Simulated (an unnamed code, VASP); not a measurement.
TlCl in VASP and in the unnamed code

Contents of INCAR:

```
SYSTEM = TlCl
  PREC = Accurate
  ENCUT = 520
  EDIFF = 1E-7
  ISMEAR = -1
  SIGMA = 0.05
  LREAL = .FALSE.
  LASPH = .TRUE.
  NELM = 60
  ALGO = Normal
  ISIF = 2
  LWAVE = .FALSE.
  LCHARG = .FALSE.
  GGA = PE
  NBANDS = 17
```

File KPOINTS:

```
regular mesh
0
G
  7 7 7
  0 0 0
```

Contents of POSCAR:

```
TlCl
1.0
    0.0000000000      3.2408729140      3.2408729140
    3.2408729140      0.0000000000      3.2408729140
    3.2408729140      3.2408729140      0.0000000000
Tl Cl
1 1
Direct
    0.0000000000      0.0000000000      0.0000000000
    0.5000000000      0.5000000000      0.5000000000
```

input.yaml

```yaml
crystal:
  lattice:
    - [0.0, 3.240872914, 3.240872914]
    - [3.240872914, 0.0, 3.240872914]
    - [3.240872914, 3.240872914, 0.0]
  atoms:
    - { symbol: Tl, position: [0.0, 0.0, 0.0] }
    - { symbol: Cl, position: [0.5, 0.5, 0.5] }
hamiltonian:
  xc: pbe
  pseudopotentials: { kind: paw }
kpoints:
  mp_grid: { grid: [7, 7, 7] }
scf:
  occupations: { method: fermi_dirac, width: 0.05 }
output:
  forces: true
  stress: true
  eigenvalues: true
  write_density: true
  write_potential: true
  elf: true
  volumetric_format: npy
```

Change from the starting cell: volume scaled by 1.02.

Alike in both runs: task single point; functional PBE; k mesh 7 × 7 × 7; occupations fermi-dirac, width 0.05 eV; no spin polarisation.

```csv
,VASP,unnamed code
version,VASP 6.6.1,unnamed code
potentials or method,"VASP PAW PBE potentials, release 64 (Tl_d, Cl)",unnamed-code PAW
plane-wave cutoff (eV),520,420
valence electrons in the cell,20,20
```

|  | VASP | unnamed code | unnamed code less VASP |
| --- | --- | --- | --- |
| gap on the k mesh at the Fermi level (eV) | 2.78 | 2.77 | -0.007 |
| least direct gap on the mesh (eV) | 2.78 | 2.77 | -0.007 |
| pressure (GPa) | 0.4 | 0.4 | +0.06 |

With one functional, cell and mesh, what is left measures potentials, basis and numerics.

Caveats: spin-orbit coupling is left out, which as a rule narrows the gap of such compounds by several tenths of an eV; an odd mesh through Γ misses points on the zone boundary, where band edges often lie (VASP); odd divisions of the mesh miss points on the zone boundary, where band edges often lie, so the gap on the mesh can be too wide (unnamed code).

Cost of the runs:

- unnamed code: 0.99 s of wall time on 2 threads of an Arm Neoverse V1, started by `dft run input.yaml --threads 2 --pin off --max-ram 5120MiB --backend cpu --events-out ev --progress --plain --runs-dir out`.

Each time is that of a single run on a shared host, so it is rough. A time includes anything else that the run computed. The unnamed code was a development build.
